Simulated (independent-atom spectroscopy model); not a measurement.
## Ion backscattering of KAuF₆

Material: KAuF₆, density 4.902 g/cm³ (from a cell in the Crystallography Open Database). Calculated for a thin film: kinematic factor at the mean atomic weight, Rutherford cross section in the laboratory frame with L'Ecuyer screening, area = atoms × cross section. Energy loss, isotope splitting and nuclear resonances are left out, resolution is ideal, and atoms about as light as the ion give no peak.

Input settings:

```yaml
task: "rbs"
elements: ["K", "Au", "F"]
counts: [1, 1, 6]
density: 4.902   # g/cm^3
ion: "He"
ion_energy: 1.5   # MeV
scattering_angle: 170   # deg
```

Conditions: 1.5 MeV ⁴He ions, scattering angle 170°.

```
energy (keV)  assignment  relative intensity  kinematic factor  cross section (b/sr)
         642           F                 7.3            0.4278                 0.173
         998           K                 5.8            0.6651                 0.824
        1384          Au               100.0            0.9225                  14.3
```

**Question.** How do the shares of the listed intensity compare with the atomic fractions?

**Answer.** Au: 88.4 % of the intensity, 12.5 % of the atoms; F: 6.4 % of the intensity, 75.0 % of the atoms; K: 5.1 % of the intensity, 12.5 % of the atoms. The Rutherford cross section grows roughly as Z².
